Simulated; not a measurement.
Al2O3:

```
Al O
1.0
     2.39880    1.38495    4.46271
    -2.39880    1.38495    4.46271
     0.00000   -2.76990    4.46271
Al O
4 6
Direct
  0.69320 0.69320 0.69320
  0.30680 0.30680 0.30680
  0.50000 0.50000 0.50000
  0.00000 0.00000 0.00000
  0.10797 0.39604 0.72036
  0.27964 0.89203 0.60396
  0.60396 0.27964 0.89203
  0.39604 0.72036 0.10797
  0.72036 0.10797 0.39604
  0.89203 0.60396 0.27964
```

Measurements of this composition are mostly on another form, of space group No. 167.

- Program: an electronic-structure code
- Task: relaxation of cell and atoms
- Functional: PBE
- Dispersion: D3(BJ)
- Potentials or basis: built-in PAW
- Cutoff: 420 eV (not typed: the program's choice for these potentials)
- k mesh: 7 × 7 × 7
- Occupations: fermi-dirac, width 0.05 eV
- Spin: no spin polarisation

At the start: volume 8.90 Å³/atom.

Task: How do energy, volume and symmetry change on relaxing?

Result: It ends after 9 steps and the volume is 9.02 Å³/atom (+1.4 %); space group R-3 (No. 148, to 0.05 Å).

Step by step:
```tsv
step	energy change (eV)	largest force (eV/Å)	volume (Å³)
1	0.0000	0.2564	88.96
2	-0.0114	0.1120	89.42
3	-0.0139	0.0755	90.15
4	-0.0148	0.0074	90.04
5	-0.0146	0.0045	90.13
6	-0.0146	0.0017	90.13
7	-0.0214	0.0020	90.13
8	-0.0211	0.0013	90.19
9	-0.0213	0.0013	90.19
```

Final structure:
```cif
data_structure
_symmetry_space_group_name_H-M 'P 1'
_symmetry_Int_Tables_number 1
_cell_length_a 5.2740
_cell_length_b 5.2740
_cell_length_c 5.2740
_cell_angle_alpha 54.402
_cell_angle_beta 54.402
_cell_angle_gamma 54.402
_cell_volume 90.19
loop_
_atom_site_label
_atom_site_type_symbol
_atom_site_fract_x
_atom_site_fract_y
_atom_site_fract_z
_atom_site_occupancy
Al1 Al 0.69379 0.69379 0.69379 1
Al2 Al 0.30621 0.30621 0.30621 1
Al3 Al 0.50000 0.50000 0.50000 1
Al4 Al 0.00000 0.00000 0.00000 1
O1 O 0.10787 0.39623 0.72189 1
O2 O 0.27811 0.89213 0.60377 1
O3 O 0.60377 0.27811 0.89213 1
O4 O 0.39623 0.72189 0.10787 1
O5 O 0.72189 0.10787 0.39623 1
O6 O 0.89213 0.60377 0.27811 1
```

Caveat: the plane-wave basis is chosen anew once the cell has moved, so the energies of steps on either side of that aren't comparable; the pressure holds a Pulay correction of +0.8 GPa for the finite cutoff.

Cost: the PBE+D3(BJ) cell relaxation behind this (10 atoms in its input) took 22 s on 4 threads of Arm Neoverse V2, with a peak memory of 0.48 GiB. Command: `dft run input.yaml --threads 4 --pin off --max-ram 11264MiB --backend cpu --events-out ev --progress --plain --runs-dir out`. The host was shared, and the program was a development build.
